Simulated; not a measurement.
# One geometry of W2N3, one setting changed: functional

Method: plane-wave DFT with PAW. The atoms stay where they are, in a cell that isn't relaxed at these levels; pressure is positive in compression. Spin–orbit coupling is left out, which matters for the gaps of heavy elements.

```xyz
10
Lattice="2.5017 -4.3058 0.0000 2.5017 4.3058 0.0000 -1.6847 0.0000 5.0805" Properties=species:S:1:pos:R:3 pbc="T T T"
W     1.6751    2.8545    0.0461
W    -0.0446    0.0000    5.0006
W     1.6751   -2.8545    0.0461
W     1.6641    0.0000    2.6489
N     3.2707    0.0000    3.8097
N     0.8503    1.4339    3.7958
N     0.8503   -1.4339    3.7958
N     2.4684    1.3620    1.2730
N     0.0558    0.0000    1.2850
N     2.4684   -1.3620    1.2730
```

The occupation rule is Gaussian smearing, 0.1 eV. The spin treatment is unpolarised.

| functional | mesh | cutoff (eV) | gap on mesh (eV) | P (GPa) | largest force (eV/Å) |
| --- | --- | --- | --- | --- | --- |
| PBE | 8×8×8 | 420 | metal | 3.1 | 0.208 |
| r2SCAN | 8×8×8 | 500 | metal | -2.6 | 0.139 |

(1) What do the runs give for LDA, PBEsol?

Answers

(1) They give:

```json
{"functional": "LDA", "mesh": "8×8×8", "cutoff (eV)": "420", "gap on mesh (eV)": "metal", "P (GPa)": "-11.4", "largest force (eV/Å)": "0.470"}
{"functional": "PBEsol", "mesh": "8×8×8", "cutoff (eV)": "420", "gap on mesh (eV)": "metal", "P (GPa)": "-5.4", "largest force (eV/Å)": "0.264"}
```

Cost: 4 runs of about 7.8 core-minutes in all, on Intel Xeon Processor @ 2.70GHz (shared hosts).